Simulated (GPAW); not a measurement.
Crystal: SnS2 (Berndtite-2T).

```
Sn S
1.0
     3.63900    0.00000    0.00000
    -1.81950    3.15147    0.00000
     0.00000    0.00000    5.86800
Sn S
1 2
Direct
  0.00000 0.00000 0.00000
  0.66667 0.33333 0.75000
  0.33333 0.66667 0.25000
```

Base run:

* Program: GPAW 26.7.0
* Functional: revPBE
* Potentials or basis: the program's PAW data sets (release 1.2.1) made for this functional
* Cutoff: 600 eV
* Basis: pw
* k mesh: 8 × 8 × 5
* Occupations: fermi-dirac, width 0.05 eV
* Spin: no spin polarisation

Its results: band gap on the k mesh 1.54 eV, indirect (least direct gap 2.02 eV); pressure 5.5 GPa; largest force 0.242 eV/Å.

Question: The run is repeated on the same cell with these changes: functional from revPBE to RPBE; band points from 60 to 100. What comes out?

Answer: Band gap on the k mesh 1.56 eV, indirect (least direct gap 2.04 eV); pressure 6.1 GPa; largest force 0.256 eV/Å.

Caveats: spin-orbit coupling is left out, which moves the levels of the heavy elements; this functional lacks dispersion, which binds the layers, so the pressure and a relaxed spacing across them are unreliable.

A k mesh can miss the band edges.

Wall-clock times with 3 atoms in the input: revPBE band structure, 91 s; RPBE band structure, 2.1 min. They ran on one thread of Arm Neoverse V1. This isn't a like-for-like benchmark. The hosts were shared with other jobs.
